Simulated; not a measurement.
**SnS2 under changes of volume**

One of the cells (24.064 Å³/atom); the others are scaled copies at fixed shape and fractional positions:

```
Sn S
1.0
     3.67585    0.00000    0.00000
    -1.83792    3.18338    0.00000
     0.00000    0.00000   12.33895
Sn S
2 4
Direct
  0.66667 0.33333 0.12501
  0.33333 0.66667 0.62501
  0.00000 0.00000 0.50659
  0.00000 0.00000 0.00659
  0.33333 0.66667 0.24340
  0.66667 0.33333 0.74340
```

Measurements of this composition are mostly on another form, of space group No. 164.

- Program: an electronic-structure code
- Functional: PBEsol
- Potentials or basis: built-in PAW
- Cutoff: 420 eV (not typed: the program's choice for these potentials)
- k mesh: 8 × 8 × 3
- Occupations: fermi-dirac, width 0.05 eV
- Spin: no spin polarisation

```tsv
volume (Å³/atom)	energy over the lowest point (meV/atom)	pressure (GPa)	gap on the mesh (eV)	largest force (eV/Å)
22.620	17.20	4.7	1.44	0.712
23.102	?	?	?	?
23.583	0.58	1.0	1.36	0.250
24.064	0.00	-0.6	1.32	0.047
24.546	3.81	-1.9	1.28	0.140
25.027	11.55	-3.2	1.25	0.312
25.508	22.78	-4.3	1.21	0.470
```

Task: What does the run at 23.102 Å³/atom give?

Result: Energy over the lowest point 6.12 meV/atom; pressure 2.7 GPa; gap on the mesh 1.40 eV; largest force 0.471 eV/Å.

Worked out: A Birch-Murnaghan fit of order 3 (a polynomial in V^(-2/3)) to the other rows has its minimum at 23.88 Å³/atom with B0 = V·E''(V) = 76 GPa and B' = 4.7 at fixed shape and positions, which overstates the stiffness. It gives 6.11 meV/atom at 23.102 Å³/atom, against the run's 6.12, and -dE/dV = 2.7 GPa, against 2.7. A straight line through the other rows of the gap, of slope -1.91 eV per unit of ln V, gives 1.40 eV, against the run's 1.40.

Energies are extrapolated to zero smearing.

Caveats: odd divisions of the mesh miss points on the zone boundary, where band edges often lie, so the gap on the mesh can be too wide; spin-orbit coupling is left out, which moves the levels of the heavy elements; this functional lacks dispersion, which binds the layers, so the pressure and a relaxed spacing across them are unreliable; the PAW data sets come from PBE, with cores solved anew for the run's functional, which leaves a small shift of forces and pressure.

A mesh can miss the band edges.

Cost: 7 timed runs behind this (PBEsol single point; inputs of 6 atoms) took 5.9 to 11 s of wall time each (median 7.6 s), on one thread of Intel Xeon at 2.3 GHz. Launch command: `dft run input.yaml --threads 1 --pin off --max-ram 3584MiB --backend cpu --events-out ev --progress --plain --runs-dir out`. The hosts were shared, so the times are rough. The program was a development build.
